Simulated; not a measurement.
Crystal: EuCd2P2.

```xyz
5
Lattice="4.3397 0.0000 0.0000 -2.1699 3.7583 0.0000 0.0000 0.0000 7.1326" Properties=species:S:1:pos:R:3 pbc="T T T"
Eu    0.0000    0.0000    0.0000
Cd    0.0000    2.5055    4.5535
Cd    2.1699    1.2528    2.5791
P     0.0000    2.5055    1.7620
P     2.1699    1.2528    5.3707
```

The cell is a database's computed one.

| Item | Value |
| --- | --- |
| Program | unnamed code |
| Task | relaxation of cell and atoms |
| Functional | BLYP |
| Dispersion | D4 |
| Potentials or basis | built-in PAW |
| Cutoff | 420 eV (not typed: the program's choice for these potentials) |
| k mesh | 7 × 7 × 4 |
| Occupations | fermi-dirac, width 0.05 eV |
| Spin | collinear spin, ferromagnetic start |
| Starting moments | [7.0, 0.0, 0.0, 0.0, 0.0] μB |

At the start: volume 23.27 Å³/atom.

**Question.** Where does the relaxation end?

**Answer.** It ends after 5 steps and the volume is 23.11 Å³/atom (-0.7 %); space group P-3m1 (No. 164, to 0.05 Å); moment 6.96 μB per cell.

Step by step:
| step | energy change (eV) | largest force (eV/Å) | volume (Å³) |
| --- | --- | --- | --- |
| 1 | 0.0000 | 0.2431 | 116.33 |
| 2 | -0.0079 | 0.1473 | 115.29 |
| 3 | -0.0122 | 0.0140 | 115.50 |
| 4 | -0.0123 | 0.0066 | 115.54 |
| 5 | -0.0120 | 0.0066 | 115.54 |

Final structure:
```yaml
crystal:
  lattice:
    - [4.34640, 0.00000, 0.00000]
    - [-2.17320, 3.76409, 0.00000]
    - [0.00000, 0.00000, 7.06194]
  atoms:
    - { symbol: Eu, position: [0.00000, 0.00000, 0.00000] }
    - { symbol: Cd, position: [0.33333, 0.66667, 0.63905] }
    - { symbol: Cd, position: [0.66667, 0.33333, 0.36095] }
    - { symbol: P, position: [0.33333, 0.66667, 0.24105] }
    - { symbol: P, position: [0.66667, 0.33333, 0.75895] }
```

Caveat: the plane-wave basis is chosen anew once the cell has moved, so the energies of steps on either side of that aren't comparable; a cell with one magnetic atom can't hold antiferromagnetic order, which such compounds often take; without U or exact exchange the f levels are misplaced, which can close gaps and shift moments and volumes; the PAW data sets come from PBE, with cores solved anew for the run's functional, which leaves a small shift of forces and pressure.

The BLYP+D4 cell relaxation behind this (5 atoms in its input) took 32 s on 2 threads of Intel Xeon 6975P-C (Granite Rapids), with a peak memory of 0.62 GiB. The command was `dft run input.yaml --threads 2 --pin off --max-ram 5632MiB --backend cpu --events-out ev --progress --plain --runs-dir out`. The host was shared with other jobs. The program was a development build.
